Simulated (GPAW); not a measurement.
Zn2SeS and the effect of the functional

Symmetry: R3m, No. 160, trigonal system. Conventional cell: a = 3.907 Å, b = 3.907 Å, c = 19.151 Å, α = 90.00°, β = 90.00°, γ = 120.00°. Se (site symmetry 3m) is surrounded by 4 Zn at 2.42 to 2.45 Å. Zn (site symmetry 3m) is surrounded by 3 S at 2.37 Å and 1 Se at 2.45 Å. Zn (site symmetry 3m) has 1 S at 2.33 Å and 3 Se at 2.42 Å as nearest neighbours. S (site symmetry 3m) has 4 Zn at 2.33 to 2.37 Å as nearest neighbours.

The cell comes from a database or a generator and needn't be the stable form of this composition.

Kept alike: task band structure; k mesh 5 × 5 × 5; occupations fermi-dirac, width 0.05 eV; no spin polarisation. Program: GPAW, potentials by row: the program's PAW data sets (release 1.2.1) made for this functional (LDA); PAW data sets generated for this functional (PBEsol); GPAW PAW data sets (gpaw-data 1.2.1) (r2SCAN on files made for PBE), cutoff 600 eV. The mesh is that of the run's cell of 4 atoms. No spin-orbit coupling.

```csv
functional,band gap (eV),pressure (GPa)
LDA,1.249,-3.85
PBEsol,1.366,-1.13
r2SCAN,2.042,-0.32
```

Pressure is positive in compression; the values hold the error of the finite cutoff, so their zero can differ a little from the energy's minimum. Spin-orbit coupling, left out here, moves the band edges of heavy atoms and can close or invert small gaps. Gaps are the smaller of the mesh's and the band path's.

Q: What does the functional change here?

A: The band gap runs from 1.249 (LDA) to 2.042 eV (r2SCAN). The pressure runs from -3.85 (LDA) to -0.32 GPa (r2SCAN).

Wall time of the runs with 4 atoms in the input: LDA band structure, 4.5 min; PBEsol band structure, 4.6 min; r2SCAN band structure, 16 min. They ran on one thread of Arm Neoverse V2. The times give a sense of scale, and aren't a controlled comparison. The hosts were shared with other jobs, which can slow a run.
